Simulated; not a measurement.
A run on SnI2 (P4_2/mnm) from a database structure left the output below. The cell was relaxed with r2SCAN and then strained, so it isn't that functional's minimum.

The cell given to it:
```
CELL_PARAMETERS angstrom
7.57021 0.00000 0.00000
0.00000 7.57021 0.00000
0.00000 0.00000 4.64273
ATOMIC_POSITIONS crystal
Sn 0.00000 0.00000 0.00000
Sn 0.50000 0.50000 0.50000
I 0.29712 0.29712 0.00000
I 0.70288 0.70288 0.00000
I 0.79712 0.20288 0.50000
I 0.20288 0.79712 0.50000
```

The output, standing remarks left out:
```
scf.n_extra_bands = 5 over 48 filled bands (N_el = 96.0): the run solves 53 bands
Functional definition: HSE06
Crystal: 6 atoms, lattice volume = 266.066 Å³
Basis set: ecut = 420 eV, 5239 PW (Γ)
Bands: 53, of which v1, the nominal top of the filled ones, is band 48 counted from 1 (47 counted from 0)
Symmetry: 16 space group operations
Space group: P42/mnm (ITA 136)
k-points: 9 of 16
Exchange kernel: α = 0.2500, screened, ω = 0.2079 Å⁻¹, Wigner–Seitz truncation, v(0) = 1033.7306 eV·Å³, q-mesh 2×2×4
hybrid outer 1: dexx = +1.668e-2 eV, tail = 1.48e-4 eV
hybrid outer 2: dexx = +2.159e-6 eV, tail = 5.93e-8 eV, Δε = 3.19e-3 eV, ΔF = 5.01e-4 eV/Å
Free energy (F): -42129.737346 eV
Fermi energy:    4.324232 eV
--- Per-component energies (eV) ---
  E_band       = -2135.548992
  E_kinetic    = 1119.435057
  E_local      = -11266.014062
  E_nonlocal   = -433.363557
  E_hartree    = 5856.549976
  E_xc         = -1014.150209
  E_vxc        = -565.011475
  E_exx        = -272.571252
  E_paw        = -27545.014873
  E_vpaw       = -2158.551504
  E_ewald      = -8573.696013
  E_core_change = -0.912338
--- Forces (eV/Å), atoms counted from 1 ---
  atom   1  Sn      0.00000      0.00000      0.00000
  atom   2  Sn      0.00000      0.00000      0.00000
  atom   3  I       0.04013      0.04013      0.00000
  atom   4  I     -0.04013    -0.04013      0.00000
  atom   5  I       0.04013    -0.04013      0.00000
  atom   6  I     -0.04013      0.04013      0.00000
--- Stress (GPa, compression-positive) ---
        0.185642       0.000000       0.000000
        0.000000       0.185642       0.000000
        0.000000       0.000000       0.119180
  P = ⅓ Tr σ = 0.1635 GPa (1.635 kbar)
--- Band table (eV; the first three rows and the last of 9) ---
  k-point 0: bands = […, 2.4077, 2.4077, 2.7892, 2.7892, 3.1907, 4.1595, 6.2530, 6.2530, 6.7999, 8.6497, …]
  k-point 1: bands = […, 1.5781, 2.6569, 2.6569, 2.9313, 2.9609, 4.3242, 7.1573, 7.2744, 7.2744, 8.5288, …]
  k-point 2: bands = […, 2.2557, 2.2557, 2.3260, 2.3260, 3.4143, 3.4143, 8.0053, 8.0053, 8.3502, 8.3502, …]
  k-point 8: bands = […, 2.5593, 2.5593, 2.5823, 2.5823, 2.9622, 2.9622, 7.8566, 7.8566, 7.8774, 7.8774, …]
```

Levels at the listed points, from bands.tsv (eV from the Fermi energy, bands near the gap, counted from 0):
```tsv
# k_distance	band_43	band_44	band_45	band_46	band_47	band_48	band_49	band_50	band_51
# fermi_ev = 4.324232
# [0, 0, 0] at k_distance = 0.000000
# [0, 0.5, 0] at k_distance = 0.414994
# [0.5, 0.5, 0] at k_distance = 0.829988
# [0, 0, 0.5] at k_distance = 1.725712
# [0, 0.5, 0.5] at k_distance = 2.140706
# [0.5, 0.5, 0.5] at k_distance = 2.555700
# [0, 0, 0.197917] at k_distance = 3.270944
# levels_relative_to = fermi_ev
0.000	-1.917	-1.535	-1.535	-1.134	-0.165	1.929	1.929	2.476	4.325
0.415	-1.811	-1.594	-1.594	-1.234	-1.234	2.670	2.670	3.296	3.296
0.830	-1.944	-1.936	-1.936	-1.010	-1.010	2.639	2.639	3.462	3.462
1.726	-2.068	-1.998	-1.998	-0.910	-0.910	3.681	3.681	4.026	4.026
2.141	-1.838	-1.789	-1.789	-0.652	-0.652	1.651	1.651	4.018	4.018
2.556	-1.765	-1.742	-1.742	-1.362	-1.362	3.532	3.532	3.553	3.553
3.271	-1.601	-1.601	-1.430	-1.297	0.051	2.647	2.688	2.688	4.159
```
In order the rows are Γ, X, M, Z, R, A, Γ–Z (0.40).

Question: Which of these blocks stood in the input: relax, gw, phonons, dielectric, magnetization (spin_orbit)?

Answer: None of them. A single point prints forces and stress when the output block asks for them.

Question: Which k mesh was typed?

Answer: 2×2×4, Γ-centred.

Question: How were the bands filled?

Answer: Fixed occupations.

Run as `dft run input.yaml --threads 4 --pin off --max-ram 4608MiB --backend cpu --events-out ev --progress --plain --runs-dir out`. Wall time 110 s on 4 threads of Arm Neoverse V1 (shared host), load about 0.6 per core; peak host memory 3.3 GiB.

Spin-unpolarised throughout; all numbers are computed.

Spin-orbit coupling is left out, which matters wherever the heavy atoms make up the band edges.

The stress of a hybrid is loosely converged in these runs.

The meshes of the hybrids are coarse, so their gaps aren't converged to the digits shown.
